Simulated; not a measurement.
The system is CaNi3.

```
Ni Ca
1.0
     2.48857    1.43678    7.99706
    -2.48857    1.43678    7.99706
     0.00000   -2.87355    7.99706
Ni Ca
9 3
Direct
  0.50000 0.50000 0.50000
  0.33253 0.33253 0.33253
  0.66747 0.66747 0.66747
  0.58020 0.08266 0.58020
  0.58020 0.58020 0.08266
  0.08266 0.58020 0.58020
  0.41980 0.91734 0.41980
  0.41980 0.41980 0.91734
  0.91734 0.41980 0.41980
  0.00000 0.00000 0.00000
  0.14031 0.14031 0.14031
  0.85969 0.85969 0.85969
```

The cell is a database's computed one.

Base run:

- Program: an electronic-structure code
- Functional: PBEsol
- Potentials or basis: built-in PAW
- Cutoff: 420 eV
- Density cutoff: 1680 eV
- k mesh: 6 × 6 × 6
- Occupations: fermi-dirac, width 0.05 eV
- Spin: collinear spin, ferromagnetic start
- Starting moments: [1.0, 1.0, 1.0, 1.0, 1.0, 1.0, 1.0, 1.0, 1.0, 0.0, 0.0, 0.0] μB

Its results: band gap on the k mesh none (metal or under the smearing width); pressure -3.4 GPa; net moment 2.29 μB per cell; site moments Ni +0.17, +0.36, +0.29; Ca -0.02, -0.03 μB; largest force 0.079 eV/Å.

**Question.** The run is repeated on the same cell with these changes: functional from PBEsol to LDA. What comes out?

**Answer.** Band gap on the k mesh none (metal or under the smearing width); pressure -8.5 GPa; net moment 1.88 μB per cell; site moments Ni +0.13, +0.30, +0.23; Ca -0.02 μB; largest force 0.128 eV/Å.

LDA binds more tightly than PBEsol, so the same cell stands under less pressure.

Caveats: the PAW data sets come from PBE, with cores solved anew for the run's functional, which leaves a small shift of forces and pressure.

Not every run made on this cell is shown here.

Wall-clock times with 12 atoms in the input: PBEsol band structure, 2.9 min; LDA band structure, 3.4 min. They ran on 4 threads of Intel Xeon at 2.5 GHz (Skylake/Cascade Lake). Launch command: `dft run input.yaml --threads 4 --pin off --max-ram 11264MiB --backend cpu --events-out ev --progress --plain --runs-dir out`. This isn't a like-for-like benchmark. The hosts were shared, so the times are rough. The program was a development build.
